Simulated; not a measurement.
Bands of BAs

```
CELL_PARAMETERS angstrom
0.00000 2.40963 2.40963
2.40963 0.00000 2.40963
2.40963 2.40963 0.00000
ATOMIC_POSITIONS crystal
B 0.75000 0.75000 0.75000
As 0.00000 0.00000 0.00000
```

Atom numbers follow the list: B1, As2.

Structure from Materials Project entry mp-10044 (possibly hypothetical), not relaxed further.

Method: DFT, LDA, all-electron LAPW, scalar-relativistic.

Numerical set-up: a Γ-centred 11×11×11 k mesh, Fermi–Dirac smearing of 0.01 eV, basis error target 1 meV/atom, no spin polarisation.

Points in fractions of the reciprocal vectors of this cell: Γ (0, 0, 0), X (-0.5, -0.5, 0), U (-0.375, -0.375, 0.25), K (-0.375, 0, 0.375), L (0, 0, 0.5), W (-0.5, -0.25, 0.25). The path joins them by straight lines in the order Γ–X–U–K–Γ–L–W–X; legs that retrace an earlier one aren't tabulated. Energies are in eV from the top of the valence band.

(1) Is there a gap, and where are the band edges?

(2) List the levels between -20 and 3 eV at the symmetry points.

## Answers

(1) 1.15 eV, indirect from Γ to the line Γ–X (-0.5, -0.5, 0).

(2) 
Γ: -15.15, 0.00 (×3)
X: -11.18, -8.27, -3.96 (×2), 1.36, 1.46
U: -11.21, -7.90, -5.79, -3.38, 2.00
K: -11.21, -7.90, -5.79, -3.38, 2.00
L: -12.40, -8.55, -1.77 (×2), 2.52
W: -11.03, -7.80, -5.34, -5.05

Run time: the run behind this (2 atoms in its input) took 21 s (wall time) on one thread of Arm Neoverse V1. Command: `dft run input.yaml --threads 1 --pin off --max-ram 2048MiB --backend cpu --events-out ev --progress --plain --runs-dir out`. The host was shared with other jobs. The program was a development build.
